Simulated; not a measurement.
# TiGeSb: further runs on the relaxed cell

One table from this session's results is given with a row withheld; the runs are named, their logs left out.

Program: an electronic-structure code. Level of theory: DFT r2SCAN, scalar-relativistic, plane waves, PAW. These are calculated values, not measurements.

1 further run of the same task is left out (set aside as unsound or not needed). Runs told in other sessions of the task aren't counted.

## The system as given

The structure is tetragonal, space group P4/nmm (No. 129). The conventional cell has a = 3.701 Å, b = 3.701 Å, c = 8.239 Å, α = 90.00°, β = 90.00°, γ = 90.00°. Ti (site symmetry 4mm) has 4 Ge at 2.75 Å and 5 Sb at 2.85 to 3.04 Å in its first shell of neighbours. Ge (site symmetry -4m2) has 4 Ge at 2.62 Å and 4 Ti at 2.75 Å in its first shell of neighbours. Around Sb (site symmetry 4mm) lie 5 Ti at 2.85 to 3.04 Å and 4 Sb at 3.24 Å.

As a file:

```
CELL_PARAMETERS angstrom
3.70132 0.00000 0.00000
0.00000 3.70132 0.00000
0.00000 0.00000 8.23890
ATOMIC_POSITIONS crystal
Ti 0.50000 0.00000 0.24719
Ti 0.00000 0.50000 0.75281
Ge 0.00000 0.00000 0.00000
Ge 0.50000 0.50000 0.00000
Sb 0.50000 0.00000 0.61582
Sb 0.00000 0.50000 0.38418
```

This cell was relaxed beforehand with the same method: volume 18.81 Å³/atom, gap on the mesh none (metal).

Set-up of the first run:

File input.yaml:

```yaml
crystal:
  lattice:
    - [3.6639263664, 0.0, 0.0]
    - [0.0, 3.6639263664, 0.0]
    - [0.0, 0.0, 8.1556757699]
  atoms:
    - { symbol: Ti, position: [0.5, 0.0, 0.2471914554] }
    - { symbol: Ti, position: [0.0, 0.5, 0.7528085446] }
    - { symbol: Ge, position: [0.0, 0.0, 0.0] }
    - { symbol: Ge, position: [0.5, 0.5, 0.0] }
    - { symbol: Sb, position: [0.5, 0.0, 0.6158171827] }
    - { symbol: Sb, position: [0.0, 0.5, 0.3841828173] }
basis:
  ecutwfc: 500
kpoints:
  mp_grid: { grid: [10, 10, 6] }
hamiltonian:
  xc: r2scan
scf:
  occupations: { method: gaussian, width: 0.1 }
output:
  forces: true
  stress: true
  eigenvalues: true
relax:
  adjacent_minimum: "off"
  f_tol: 0.01
  max_steps: 30
  cell: { stress_tol: 0.1, fix: [volume] }
```

The run is started by

```
dft run input.yaml --threads 1 --pin off --max-ram 2560MiB --backend cpu --events-out ev --progress --plain --runs-dir out
```

Steps of the session up to this table: Point at V/V0 = 0.97; Point at V/V0 = 1.03; Volume × 0.94; The cell scaled to 1.06 of its volume.

One of the session's tables, all rows but one given; the rest of the session is left out.

It belongs to the step «Energy against volume». 

```
volume (Å³/atom)  energy above the lowest point (meV/atom)  pressure (GPa)
          17.683                                      25.2            7.60
          18.247                                         ?               ?
          18.812                                       0.0            0.00
          19.376                                       5.4           -2.96
          19.941                                      20.4           -5.46
```

Estimate the missing values for volume (Å³/atom) = 18.247.

Worked estimate for «energy above the lowest point (meV/atom)». A straight line through the neighbours (17.683, 25.2) and (18.812, 0.0) gives 25.2 + (0.0 − 25.2) × (18.247 − 17.683) / (18.812 − 17.683) = 12.6; a parabola fitted to 3 rows on both sides gives 6.6.

The run gave: energy above the lowest point (meV/atom): 5.9; pressure (GPa): 3.49. In «energy above the lowest point (meV/atom)» the line misses by +6.7 and the parabola by +0.7.

Wall time of the runs with 6 atoms in the input, where recorded: r2SCAN fixed-volume relaxation (4 runs), 4.6 to 4.9 min each; r2SCAN cell relaxation, 7.3 min. They ran on one thread of Arm Neoverse V1. Each time covers all that its run computed. The hosts were shared, so the times are rough. The program was a development build.
